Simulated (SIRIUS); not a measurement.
Set up this calculation in SIRIUS 7.12.0, as the native input.

- Task: band structure
- Functional: PBE
- Potentials or basis: all-electron FP-LAPW
- Cutoff: 157 eV
- Basis: apw+lo standard
- k mesh: 7 × 7 × 4
- Occupations: fermi-dirac, width 0.05 eV
- Spin: no spin polarisation
- Muffin tin radii: I 2.54, Pb 2.65 bohr
- Basis cutoff (gk_cutoff): 3.4 1/bohr
- Cutoff of density and potential (pw_cutoff): 20 1/bohr
- lmax of the basis: 11
- lmax of density and potential: 8
- Valence relativity: iora
- Core states: I 1s2s2p3s3p3d4s, Pb 1s2s2p3s3p3d4s4p4d
- Local orbitals (radial functions): I 13, Pb 18
- Reference energy of the basis: 0.08 Ha
- Smallest sphere radius times basis cutoff: 8.64
- Start of the SCF: LDA density

Crystal: PbI2.

```
Pb I
1.0
     4.55500    0.00000    0.00000
    -2.27750    3.94475    0.00000
     0.00000    0.00000    6.97700
Pb I
1 2
Direct
  0.00000 0.00000 0.00000
  0.66667 0.33333 0.73500
  0.33333 0.66667 0.26500
```

One way to write it, as run:

sirius.json

```json
{
  "control": {
    "processing_unit": "cpu",
    "std_evp_solver_name": "lapack",
    "gen_evp_solver_name": "lapack",
    "verbosity": 2,
    "print_forces": true,
    "ortho_rf": true,
    "use_second_variation": true,
    "rmt_max": 3.0,
    "num_bands_to_print": 24,
    "save_wf": true
  },
  "parameters": {
    "electronic_structure_method": "full_potential_lapwlo",
    "xc_functionals": ["XC_GGA_X_PBE", "XC_GGA_C_PBE"],
    "core_relativity": "dirac",
    "valence_relativity": "iora",
    "num_fv_states": 49,
    "smearing": "fermi_dirac",
    "smearing_width": 0.0018374661,
    "pw_cutoff": 20,
    "gk_cutoff": 3.4,
    "lmax_apw": 11,
    "lmax_rho": 8,
    "lmax_pot": 8,
    "num_mag_dims": 0,
    "auto_rmt": 0,
    "ngridk": [7, 7, 4],
    "shiftk": [0, 0, 0],
    "num_dft_iter": 80,
    "energy_tol": 1e-07,
    "density_tol": 1e-05,
    "use_symmetry": true
  },
  "settings": {"tol_ne": 1e-10},
  "iterative_solver": {"type": "exact"},
  "mixer": {"type": "anderson", "beta": 0.5, "max_history": 8},
  "unit_cell": {
    "lattice_vectors": [[8.6077024977, 0.0, 0.0], [-4.3038512488, 7.4544890311, 0.0], [0.0, 0.0, 13.1846191715]],
    "atom_types": ["I", "Pb"],
    "atom_files": {"I": "I.json", "Pb": "Pb.json"},
    "atoms": {"I": [[0.6666666667, 0.3333333333, 0.735], [0.3333333333, 0.6666666667, 0.265]], "Pb": [[0.0, 0.0, 0.0]]}
  }
}
```

I.json

```json
{
  "name": "iodine",
  "symbol": "I",
  "number": 53,
  "mass": 126.90447,
  "rmin": 1e-06,
  "rmt": 2.54,
  "nrmt": 800,
  "rinf": 13.27,
  "core": "1s2s2p3s3p3d4s",
  "valence": [
    {"basis": [{"enu": -0.12, "dme": 0, "n": 0, "auto": 0}, {"enu": -0.12, "dme": 1, "n": 0, "auto": 0}]},
    {"l": 0, "n": 1, "basis": [{"enu": -0.1605, "dme": 0, "n": 0, "auto": 0}]},
    {"l": 1, "n": 2, "basis": [{"enu": -0.02, "dme": 0, "n": 0, "auto": 0}]},
    {"l": 2, "n": 3, "basis": [{"enu": -0.02, "dme": 0, "n": 0, "auto": 0}]},
    {"l": 3, "n": 4, "basis": [{"enu": -0.02, "dme": 0, "n": 0, "auto": 0}]}
  ],
  "lo": [
    {
      "l": 0,
      "basis": [{"enu": -0.1605, "dme": 0, "n": 0, "auto": 0}, {"enu": -0.1605, "dme": 1, "n": 0, "auto": 0}]
    },
    {
      "l": 0,
      "basis": [{"enu": -0.1605, "dme": 1, "n": 0, "auto": 0}, {"enu": -0.1605, "dme": 2, "n": 0, "auto": 0}]
    },
    {
      "l": 0,
      "basis": [{"enu": -0.1605, "dme": 0, "n": 0, "auto": 0}, {"enu": 1.6996, "dme": 0, "n": 0, "auto": 0}]
    },
    {"l": 1, "basis": [{"enu": -0.02, "dme": 0, "n": 0, "auto": 0}, {"enu": -0.02, "dme": 1, "n": 0, "auto": 0}]},
    {
      "l": 1,
      "basis": [{"enu": -4.4267, "dme": 0, "n": 4, "auto": 1}, {"enu": -4.4267, "dme": 1, "n": 4, "auto": 1}]
    },
    {
      "l": 1,
      "basis": [{"enu": -4.4267, "dme": 1, "n": 4, "auto": 1}, {"enu": -0.02, "dme": 0, "n": 0, "auto": 0}]
    },
    {"l": 1, "basis": [{"enu": -0.02, "dme": 0, "n": 0, "auto": 0}, {"enu": 2.832, "dme": 0, "n": 0, "auto": 0}]},
    {"l": 2, "basis": [{"enu": -0.02, "dme": 0, "n": 0, "auto": 0}, {"enu": -0.02, "dme": 1, "n": 0, "auto": 0}]},
    {
      "l": 2,
      "basis": [{"enu": -1.6062, "dme": 0, "n": 4, "auto": 1}, {"enu": -1.6062, "dme": 1, "n": 4, "auto": 1}]
    },
    {
      "l": 2,
      "basis": [{"enu": -1.6062, "dme": 1, "n": 4, "auto": 1}, {"enu": -0.02, "dme": 0, "n": 0, "auto": 0}]
    },
    {"l": 2, "basis": [{"enu": -0.02, "dme": 0, "n": 0, "auto": 0}, {"enu": 3.204, "dme": 0, "n": 0, "auto": 0}]},
    {"l": 3, "basis": [{"enu": -0.02, "dme": 0, "n": 0, "auto": 0}, {"enu": -0.02, "dme": 1, "n": 0, "auto": 0}]},
    {"l": 3, "basis": [{"enu": -0.02, "dme": 0, "n": 0, "auto": 0}, {"enu": 2.677, "dme": 0, "n": 0, "auto": 0}]}
  ],
  "free_atom": [... radial grid and density of the free atom, the start of the SCF ...]
}
```

Pb.json

```json
{
  "name": "lead",
  "symbol": "Pb",
  "number": 82,
  "mass": 207.2,
  "rmin": 1e-06,
  "rmt": 2.65,
  "nrmt": 800,
  "rinf": 17.22,
  "core": "1s2s2p3s3p3d4s4p4d",
  "valence": [
    {"basis": [{"enu": -0.12, "dme": 0, "n": 0, "auto": 0}, {"enu": -0.12, "dme": 1, "n": 0, "auto": 0}]},
    {"l": 0, "n": 1, "basis": [{"enu": -0.1273, "dme": 0, "n": 0, "auto": 0}]},
    {"l": 1, "n": 2, "basis": [{"enu": -0.02, "dme": 0, "n": 0, "auto": 0}]},
    {"l": 2, "n": 3, "basis": [{"enu": -0.02, "dme": 0, "n": 0, "auto": 0}]},
    {"l": 3, "n": 4, "basis": [{"enu": -0.02, "dme": 0, "n": 0, "auto": 0}]},
    {"l": 4, "n": 5, "basis": [{"enu": -0.02, "dme": 0, "n": 0, "auto": 0}]}
  ],
  "lo": [
    {
      "l": 0,
      "basis": [{"enu": -0.1273, "dme": 0, "n": 0, "auto": 0}, {"enu": -0.1273, "dme": 1, "n": 0, "auto": 0}]
    },
    {
      "l": 0,
      "basis": [{"enu": -5.1661, "dme": 0, "n": 5, "auto": 1}, {"enu": -5.1661, "dme": 1, "n": 5, "auto": 1}]
    },
    {
      "l": 0,
      "basis": [{"enu": -5.1661, "dme": 1, "n": 5, "auto": 1}, {"enu": -0.1273, "dme": 0, "n": 0, "auto": 0}]
    },
    {
      "l": 0,
      "basis": [{"enu": -0.1273, "dme": 0, "n": 0, "auto": 0}, {"enu": 2.151, "dme": 0, "n": 0, "auto": 0}]
    },
    {"l": 1, "basis": [{"enu": -0.02, "dme": 0, "n": 0, "auto": 0}, {"enu": -0.02, "dme": 1, "n": 0, "auto": 0}]},
    {
      "l": 1,
      "basis": [{"enu": -3.0346, "dme": 0, "n": 5, "auto": 1}, {"enu": -3.0346, "dme": 1, "n": 5, "auto": 1}]
    },
    {
      "l": 1,
      "basis": [{"enu": -3.0346, "dme": 1, "n": 5, "auto": 1}, {"enu": -0.02, "dme": 0, "n": 0, "auto": 0}]
    },
    {
      "l": 1,
      "basis": [{"enu": -0.02, "dme": 0, "n": 0, "auto": 0}, {"enu": 2.6001, "dme": 0, "n": 0, "auto": 0}]
    },
    {"l": 2, "basis": [{"enu": -0.02, "dme": 0, "n": 0, "auto": 0}, {"enu": -0.02, "dme": 1, "n": 0, "auto": 0}]},
    {
      "l": 2,
      "basis": [{"enu": -0.6687, "dme": 0, "n": 5, "auto": 1}, {"enu": -0.6687, "dme": 1, "n": 5, "auto": 1}]
    },
    {
      "l": 2,
      "basis": [{"enu": -0.6687, "dme": 1, "n": 5, "auto": 1}, {"enu": -0.02, "dme": 0, "n": 0, "auto": 0}]
    },
    {
      "l": 2,
      "basis": [{"enu": -0.02, "dme": 0, "n": 0, "auto": 0}, {"enu": 2.9419, "dme": 0, "n": 0, "auto": 0}]
    },
    {"l": 3, "basis": [{"enu": -0.02, "dme": 0, "n": 0, "auto": 0}, {"enu": -0.02, "dme": 1, "n": 0, "auto": 0}]},
    {
      "l": 3,
      "basis": [{"enu": -4.7974, "dme": 0, "n": 4, "auto": 1}, {"enu": -4.7974, "dme": 1, "n": 4, "auto": 1}]
    },
    {
      "l": 3,
      "basis": [{"enu": -4.7974, "dme": 1, "n": 4, "auto": 1}, {"enu": -0.02, "dme": 0, "n": 0, "auto": 0}]
    },
    {
      "l": 3,
      "basis": [{"enu": -0.02, "dme": 0, "n": 0, "auto": 0}, {"enu": 3.2837, "dme": 0, "n": 0, "auto": 0}]
    },
    {"l": 4, "basis": [{"enu": -0.02, "dme": 0, "n": 0, "auto": 0}, {"enu": -0.02, "dme": 1, "n": 0, "auto": 0}]},
    {
      "l": 4,
      "basis": [{"enu": -0.02, "dme": 0, "n": 0, "auto": 0}, {"enu": 2.7141, "dme": 0, "n": 0, "auto": 0}]
    }
  ],
  "free_atom": [... radial grid and density of the free atom, the start of the SCF ...]
}
```

sirius_start.json

```json
{
  "control": {
    "processing_unit": "cpu",
    "std_evp_solver_name": "lapack",
    "gen_evp_solver_name": "lapack",
    "verbosity": 1,
    "print_forces": false,
    "ortho_rf": true,
    "use_second_variation": true,
    "rmt_max": 3.0,
    "num_bands_to_print": 24,
    "save_wf": false
  },
  "parameters": {
    "electronic_structure_method": "full_potential_lapwlo",
    "xc_functionals": ["XC_LDA_X", "XC_LDA_C_PW"],
    "core_relativity": "dirac",
    "valence_relativity": "iora",
    "num_fv_states": 49,
    "smearing": "fermi_dirac",
    "smearing_width": 0.0055123983,
    "pw_cutoff": 20,
    "gk_cutoff": 2.72,
    "lmax_apw": 11,
    "lmax_rho": 8,
    "lmax_pot": 8,
    "num_mag_dims": 0,
    "auto_rmt": 0,
    "ngridk": [3, 3, 2],
    "shiftk": [0, 0, 0],
    "num_dft_iter": 30,
    "energy_tol": 0.01,
    "density_tol": 0.05,
    "use_symmetry": true
  },
  "settings": {"tol_ne": 1e-10},
  "iterative_solver": {"type": "exact"},
  "mixer": {"type": "anderson", "beta": 0.5, "max_history": 8},
  "unit_cell": {
    "lattice_vectors": [[8.6077024977, 0.0, 0.0], [-4.3038512488, 7.4544890311, 0.0], [0.0, 0.0, 13.1846191715]],
    "atom_types": ["I", "Pb"],
    "atom_files": {"I": "I.json", "Pb": "Pb.json"},
    "atoms": {"I": [[0.6666666667, 0.3333333333, 0.735], [0.3333333333, 0.6666666667, 0.265]], "Pb": [[0.0, 0.0, 0.0]]}
  }
}
```

sirius_bands.json

```json
{
  "control": {
    "processing_unit": "cpu",
    "std_evp_solver_name": "lapack",
    "gen_evp_solver_name": "lapack",
    "verbosity": 2,
    "print_forces": true,
    "ortho_rf": true,
    "use_second_variation": true,
    "rmt_max": 3.0,
    "num_bands_to_print": 24,
    "save_wf": true
  },
  "parameters": {
    "electronic_structure_method": "full_potential_lapwlo",
    "xc_functionals": ["XC_GGA_X_PBE", "XC_GGA_C_PBE"],
    "core_relativity": "dirac",
    "valence_relativity": "iora",
    "num_fv_states": 49,
    "smearing": "fermi_dirac",
    "smearing_width": 0.0018374661,
    "pw_cutoff": 20,
    "gk_cutoff": 3.4,
    "lmax_apw": 11,
    "lmax_rho": 8,
    "lmax_pot": 8,
    "num_mag_dims": 0,
    "auto_rmt": 0,
    "ngridk": [7, 7, 4],
    "shiftk": [0, 0, 0],
    "num_dft_iter": 80,
    "energy_tol": 1e-07,
    "density_tol": 1e-05,
    "use_symmetry": true
  },
  "settings": {"tol_ne": 1e-10},
  "iterative_solver": {"type": "exact"},
  "mixer": {"type": "anderson", "beta": 0.5, "max_history": 8},
  "unit_cell": {
    "lattice_vectors": [[8.6077024977, 0.0, 0.0], [-4.3038512488, 7.4544890311, 0.0], [0.0, 0.0, 13.1846191715]],
    "atom_types": ["I", "Pb"],
    "atom_files": {"I": "I.json", "Pb": "Pb.json"},
    "atoms": {"I": [[0.6666666667, 0.3333333333, 0.735], [0.3333333333, 0.6666666667, 0.265]], "Pb": [[0.0, 0.0, 0.0]]}
  },
  "kpoints_rel": {
    "G": [0.0, 0.0, 0.0],
    "A": [0.0, 0.0, 0.5],
    "H": [0.3333333333, 0.3333333333, 0.5],
    "K": [0.3333333333, 0.3333333333, 0.0],
    "L": [0.5, 0.0, 0.5],
    "M": [0.5, 0.0, 0.0]
  },
  "kpoints_path": ["G", "M", "K", "G", "A", "L", "H", "A"]
}
```

Potentials or basis: all-electron FP-LAPW, apw+lo standard.

Command:

```sh
$ OMP_NUM_THREADS=1 sirius.scf --input=sirius_start.json --output=start.json
$ OMP_NUM_THREADS=1 sirius.scf --input=sirius.json --output=output.json --task=1
$ OMP_NUM_THREADS=1 sirius.scf --input=sirius_bands.json --output=bands_out.json --task=2
```

It gave:

The largest force is 0.167 eV/Å, the band gap on the k mesh is 2.22 eV, direct and the band gap along the path is 2.22 eV, direct. The all electrons inside the program's atomic spheres are Pb 79.87; I 50.75 (radii I 2.54, Pb 2.65 bohr).

Caveat: spin-orbit coupling is left out, which as a rule narrows the gap of such compounds by several tenths of an eV.

Run time: 5.9 min on 1 thread of Intel(R) Xeon(R) Platinum 8259CL CPU @ 2.50GHz (Skylake/Cascade Lake) (shared host), peak memory 0.94 GiB.
